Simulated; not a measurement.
Runs of the program on NbRh. Symmetry: P4/mmm, No. 123, tetragonal system. Conventional cell: a = 2.842 Å, b = 2.842 Å, c = 3.809 Å, α = 90.00°, β = 90.00°, γ = 90.00°. Rh (site symmetry 4/mmm) is surrounded by 8 Nb at 2.77 Å and 4 Rh at 2.84 Å. Around Nb (site symmetry 4/mmm) lie 8 Rh at 2.77 Å and 4 Nb at 2.84 Å.

```csv
task,level,potentials or basis,spin,k mesh,cutoff (eV),basis error allowed,pressure (GPa),V0 of scaled cells (Å³/atom),B0 (GPa)
equation of state,PBEsol,"all-electron LAPW, scalar-relativistic",off,9 × 9 × 7,-,0.001 eV/atom,-,15.32,243
band structure,PBEsol,"all-electron LAPW, scalar-relativistic",off,9 × 9 × 7,247,0.001 eV/atom,-1.0,-,-
equation of state,LDA,"all-electron LAPW, scalar-relativistic",off,9 × 9 × 7,-,0.001 eV/atom,-,15.01,258
band structure,PBEsol,"all-electron LAPW, scalar-relativistic",off,7 × 7 × 5,247,0.001 eV/atom,(a),-,-
band structure,PBEsol,all-electron PAW datasets made for the crystal,off,9 × 9 × 7,280,-,-1.0,-,-
band structure,LDA,"all-electron LAPW, scalar-relativistic",off,9 × 9 × 7,247,0.001 eV/atom,-6.0,-,-
band structure,PBEsol,"all-electron LAPW, relativistic spinors","SOC, no magnetisation",7 × 7 × 5,248,0.001 eV/atom,(b),-,-
band structure,PBEsol,"all-electron LAPW, inner shells corrected to Dirac's equation",off,9 × 9 × 7,247,0.001 eV/atom,-1.0,-,-
equation of state,PBEsol,"all-electron LAPW, scalar-relativistic",off,9 × 9 × 7,-,0.0005 eV/atom,-,15.32,243
band structure,PBEsol,"all-electron LAPW, non-relativistic",off,9 × 9 × 7,248,0.001 eV/atom,3.8,-,-
```

Alike in all rows: cell as given; smearing fermi-dirac 0.05 eV.

Fill in the values left out.

(a) -0.5; (b) -0.4.

Caveats: the cell was scaled at fixed shape and fractional positions, which overstates the stiffness of a crystal with free parameters, most of all of layers and chains (some runs); the k mesh is thin for a metal, which can move the energy by tens of meV per atom (some runs); relativity is left out, which matters for the heavier elements (some runs).

Not every run made on this cell is shown here.

Wall time of the runs with 2 atoms in the input: PBEsol band structure (5 runs), 12 to 43 s each; LDA band structure, 41 s; PBEsol band structure with spin-orbit coupling, 92 s; LDA equation of state, 2.2 min; PBEsol equation of state (2 runs), 2 to 2.7 min each. They ran on one thread of various AMD EPYC, Arm Neoverse and Intel Xeon processors. This isn't a like-for-like benchmark. The hosts were shared with other jobs. The program was a development build.
